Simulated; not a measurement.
The cell is COD entry 1537798, as deposited and not checked against the literature; nothing was relaxed.

Input and log of a run on SnS: DFT, PBE, all-electron LAPW, scalar-relativistic.

```yaml
crystal:
  lattice:
    - [0.0, 2.9, 2.9]
    - [2.9, 0.0, 2.9]
    - [2.9, 2.9, 0.0]
  atoms:
    - { symbol: Sn, position: [0.5, 0.5, 0.5] }
    - { symbol: S, position: [0.0, 0.0, 0.0] }
kpoints:
  mp_grid: { grid: [9, 9, 9] }
  band_path:
    path:
      - [0.0, 0.0, 0.0]
      - [0.5, 0.0, 0.5]
      - [0.625, 0.25, 0.625]
      - [0.375, 0.375, 0.75]
      - [0.0, 0.0, 0.0]
      - [0.5, 0.5, 0.5]
      - [0.5, 0.25, 0.75]
      - [0.5, 0.0, 0.5]
    npoints: 8
scf:
  occupations: { method: fermi_dirac, width: 0.03 }
hamiltonian:
  xc: pbe
  pseudopotentials: { kind: all_electron, lapw: { basis_error: 0.0005 } }
output:
  forces: true
  stress: true
  eigenvalues: true
  populations: true
  dos: { projected: true, de: 0.2, e_range: [-14, 8] }
```

The log:

```
Sn: projections on atomic orbitals take those of the free atom 1s2 2s2 2p6 3s2 3p6 3d10 4s2 4p6 4d10 5s2 5p2, of charge +0.00 (hamiltonian.pseudopotentials.projection_atoms)
S: projections on atomic orbitals take those of the free atom 1s2 2s2 2p6 3s2 3p4, of charge +0.00 (hamiltonian.pseudopotentials.projection_atoms)
LAPW: plane waves up to 7.173 Å⁻¹, error target 5.0e-4 eV per atom; small_component_spin mean_spin; S in spheres of 1.294 Å, 14 of its electrons in bands, Dirac shells []; Sn in spheres of 1.606 Å, 22 of its electrons in bands, Dirac shells []
Engine: dft
Pseudopotentials: kind: all_electron
Pseudopotential: Sn, LAPW, valence charge 22, Koelling and Harmon's equation, gaussian nucleus
Pseudopotential: S, LAPW, valence charge 14, Koelling and Harmon's equation, gaussian nucleus
Functional definition: PBE
  parameter kappa = 0.804
  parameter beta = 0.06672455060314922
  exchange = pbe_x(kappa = kappa, mu = beta*pi^2/3)
  correlation = pbe_c(beta = beta)
Crystal: 2 atoms, lattice volume = 48.778 Å³
Basis set: ecut = 196.04725136750903 eV, 307 PW (Γ), exchange–correlation at level 2
Bands: 22, of which v1, the nominal top of the filled ones, is band 18 counted from 1 (17 counted from 0)
Symmetry: 48 space group operations
Space group: Fm-3m (ITA 225), of the structure as read, at distance tolerance 3.7e-5 Å
k-points: 35 of 729
Non-local potential: Sn, projectors of the file, none
Non-local potential: S, projectors of the file, none
Initial density: superposition of atomic densities (chi_scale 0.1, normalization cell, long waves kept (reshape's long-wave potential 0.00 eV rms))
Initial wavefunctions: plane waves of lowest kinetic energy (no species holds an atomic orbital)
Functional: x = pbe(κ = 0.804, μ = 0.2195149727645171), c = pbe(β = 0.06672455060314922)
iter 1 solved again at ethr=2.75e-3 eV; its pass at ethr=1.00e-1 eV (dr2=9.88e-1 eV) is discarded
SCF iter   1: F=—  HF=-178953.263747 eV  |F-HF|=—  |Δ(HF+E_count)|=         —  Δρ=3.06e-2  dr2=9.89e-1  ethr=2.75e-3  ⟨swp⟩=2.0  Hψ=5048  notcnv=0
preconditioner: auto → none  [insulator: Δε(μ)=0.758 eV  Ē_g=17.323 eV  σ=0.030 eV  W_gap=1.00  n_scr=14 (ndim 8)  ℏωp=23.8 eV  f_vac=0.003  D(μ)=0.00/eV (n_scr^D=0)  ε∞_Penn≈2.9]
iter 2 solved again at ethr=1.47e-4 eV; its pass at ethr=2.75e-3 eV (dr2=5.27e-2 eV) is discarded
SCF iter   2: F=—  HF=-178952.980025 eV  |F-HF|=—  |Δ(HF+E_count)|=   2.84e-1  Δρ=9.20e-3  dr2=5.28e-2  ethr=1.47e-4  ⟨swp⟩=2.0  Hψ=4167  notcnv=0
SCF iter   3: F=—  HF=-178952.927238 eV  |F-HF|=—  |Δ(HF+E_count)|=   5.28e-2  Δρ=4.17e-3  dr2=1.21e-2  ethr=1.47e-4  ⟨swp⟩=2.7  Hψ=2483  notcnv=0
SCF iter   4: F=—  HF=-178952.929370 eV  |F-HF|=—  |Δ(HF+E_count)|=         —  Δρ=4.99e-4  dr2=1.20e-4  ethr=3.36e-5  ⟨swp⟩=2.0  Hψ=2451  notcnv=0
the basis was enlarged: its passes take 54.1 KiB over the memory plan, 1 of 1 planned eigensolver slots
SCF iter   5: F=—  HF=-178952.929303 eV  |F-HF|=—  |Δ(HF+E_count)|=   6.68e-5  Δρ=1.46e-4  dr2=1.40e-5  ethr=3.33e-7  ⟨swp⟩=2.7  Hψ=2357  notcnv=0
SCF iter   6: F=—  HF=-178952.929308 eV  |F-HF|=—  |Δ(HF+E_count)|=   4.76e-6  Δρ=3.51e-5  dr2=1.17e-6  ethr=3.88e-8  ⟨swp⟩=3.0  Hψ=2408  notcnv=0
SCF iter   7: F=-178952.929308 eV  HF=-178952.929308 eV  |F-HF|=2.74e-8  |Δ(HF+E_count)|=   1.42e-7  Δρ=4.78e-6  dr2=1.05e-8  ethr=3.25e-9  ⟨swp⟩=2.3  Hψ=2321  notcnv=0
SCF 1 converged in 7 iterations: F = -178952.929308 eV  dr2 = 1.05e-8
NSCF: frozen V_eff on 57 k-points
SCF converged after 7 iterations
Free energy (F): -178952.929308 eV
Harris-Foulkes:  -178952.929308 eV  (|F-HF|=2.74e-8)
Internal energy: -178952.929308 eV  (E = F + TS)
E sigma→0 (E₀):  -178952.929308 eV
Entropy (-TS):   -0.000000 eV (-0.000 meV/atom)
Fermi energy:    10.912075 eV
--- Per-component energies (eV) ---
  E_band       = -1977.699304
  E_kinetic    = 187695.567651
  E_xc         = -5195.053818
  E_electrostatic = -361453.443141  (all electrons and nuclei)
  E_smearing   = -0.000000  (= −TS)
  E_closure    = 0.000000  (closes the sum)
  E_atoms      = -178944.192787  (free atoms, spherical and without spin; not in F)
  Σ components = -178952.929308   (vs F -178952.929308, Δ=0.00e0)
  Basis errors (estimates in eV, not in F): energy 1.9e-4 per atom: plane waves 1.7e-4 (9.4e-5 summed), levels above the bands 1.8e-84, relativity 4.0e-8, radial functions 2.1e-5, core shells 4.5e-10; eigenvalues (radial functions only) 7.5e-7; not estimated: angular momenta, meshes, grids; target (lapw.basis_error) 5.0e-4; muffin-tin radii S 1.294 Å, Sn 1.606 Å
--- Forces (eV/Å), atoms counted from 1 ---
  atom   1  Sn    -0.00000000    -0.00000000     0.00000000
  atom   2  S     -0.00000000     0.00000000     0.00000000
  max |Σ_I F_I| component: 4.68e-31 eV/Å
--- Stress (GPa, compression-positive) ---
        1.421527      -0.000000      -0.000000
       -0.000000       1.421527       0.000000
       -0.000000       0.000000       1.421527
  P = ⅓ Tr σ = 1.4215 GPa (14.215 kbar)
--- Band table (eV; the first three rows and the last of 35) ---
  k-point 0: bands = ["-195.1573", "-139.9369", "-139.9369", "-139.9369", "-118.9810", "-74.7689", "-74.7689", "-74.7689", "-11.0022", "-11.0022", "-11.0022", "-10.9933", "-10.9933", "-3.3620", "5.8340", "8.0556", "8.0556", "8.0556", "15.4777", "15.4777", "15.4777", "16.5841"]
  k-point 1: bands = ["-195.1573", "-139.9369", "-139.9369", "-139.9369", "-118.9810", "-74.7689", "-74.7689", "-74.7689", "-11.0017", "-11.0009", "-11.0009", "-10.9936", "-10.9936", "-3.2621", "5.2343", "8.0700", "8.0700", "8.5617", "14.5576", "14.7370", "14.7370", "16.7521"]
  k-point 2: bands = ["-195.1573", "-139.9369", "-139.9369", "-139.9369", "-118.9810", "-74.7689", "-74.7689", "-74.7689", "-11.0010", "-11.0010", "-11.0007", "-10.9909", "-10.9909", "-2.9833", "4.1496", "8.1173", "8.1173", "9.3766", "13.2505", "13.5980", "13.5980", "16.9638"]
  k-point 34: bands = ["-195.1573", "-139.9369", "-139.9369", "-139.9369", "-118.9810", "-74.7690", "-74.7689", "-74.7689", "-11.0194", "-10.9974", "-10.9930", "-10.9890", "-10.9767", "-1.9089", "3.5694", "5.7446", "5.7898", "9.4778", "12.4646", "14.8683", "15.1498", "17.8241"]
--- Löwdin populations: 2 sites ---
  site symbol       q [e]
     0     Sn     49.5795
     1      S     16.3612
  spilling = 0.000898 (of n_electrons = 66.000000)
```

The run behind this (2 atoms in its input) took 8.6 s of wall time on one thread (processor not recorded). The program was a development build.
